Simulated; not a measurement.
**Bands of GdTe**

```yaml
crystal:
  lattice:
    - [0.00000, 3.11293, 3.11293]
    - [3.11293, 0.00000, 3.11293]
    - [3.11293, 3.11293, 0.00000]
  atoms:
    - { symbol: Gd, position: [0.00000, 0.00000, 0.00000] }
    - { symbol: Te, position: [0.50000, 0.50000, 0.50000] }
```

Atoms are numbered in the order listed.

Structure from Materials Project entry mp-574283 (possibly hypothetical), not relaxed further.

Where the f shell is localised, expect the real compound to differ from this run without U.

The magnetic state is the one reached from the start moments; no search over orders was made, so it needn't be the ground state.

Spin–orbit coupling is left out, though it moves levels of the heavy atoms by tenths of an eV or more.

All numbers below come from DFT, PBE, all-electron LAPW, scalar-relativistic.

The runs use a Γ-centred 9×9×9 k mesh, Fermi–Dirac smearing of 0.05 eV, basis error target 1 meV/atom, spin-polarised from start moments Gd1 7 μB, ending with a cell moment of 6.82 μB.

Points in fractions of the reciprocal vectors of this cell: Γ (0, 0, 0), X (0.5, 0, 0.5), U (0.625, 0.25, 0.625), K (0.375, 0.375, 0.75), L (0.5, 0.5, 0.5), W (0.5, 0.25, 0.75). The path joins them by straight lines in the order Γ–X–U–K–Γ–L–W–X; legs that retrace an earlier one aren't tabulated. Energies are in eV from the Fermi level.

Task: Is there a gap?

Result: none: bands cross the Fermi level, a metal.

Task: List the levels between -5 and 1 eV at the symmetry points.

Result: 
Γ spin-up: -4.81 (×3), -4.67, -4.66 (×3), -1.83 (×3), -0.12 (×3), 0.49 (×2)
Γ spin-down: -2.30 (×3), 0.18, 0.41 (×3), 0.42 (×3), 0.72 (×3)
X spin-up: -4.80 (×2), -4.70 (×2), -4.67 (×2), -4.63, -4.61, -2.86 (×2), -1.72
X spin-down: -4.46, -3.04 (×2), -1.37, 0.27, 0.32, 0.32 (×2), 0.34, 0.55 (×2)
U spin-up: -4.91, -4.76, -4.71, -4.69, -4.67, -4.66, -4.63, -4.42, -4.34, -3.44, -0.30
U spin-down: -4.44, -4.29, -3.47, -0.26, 0.24, 0.30, 0.31 (×2), 0.34, 0.44, 0.74
K spin-up: -4.91, -4.76, -4.71, -4.69, -4.67, -4.66, -4.63, -4.42, -4.34, -3.44, -0.30
K spin-down: -4.44, -4.29, -3.47, -0.26, 0.24, 0.30, 0.31 (×2), 0.34, 0.44, 0.74
L spin-up: -4.70 (×2), -4.66, -4.66 (×3), -4.63, -3.98 (×2)
L spin-down: -3.84 (×2), 0.08, 0.27 (×2), 0.32 (×2), 0.35, 0.43
W spin-up: -4.87, -4.75 (×2), -4.68 (×2), -4.65, -4.63, -4.16 (×2), -4.15, 0.98 (×2)
W spin-down: -4.25, -4.08 (×2), 0.14 (×2), 0.31 (×2), 0.32, 0.34, 0.43

Timing: the run behind this (2 atoms in its input) took 75 s (wall time) on one thread (processor not recorded). The command was `dft run input.yaml --threads 1 --pin off --max-ram 3072MiB --backend cpu --events-out ev --progress --plain --runs-dir out`. The program was a development build.
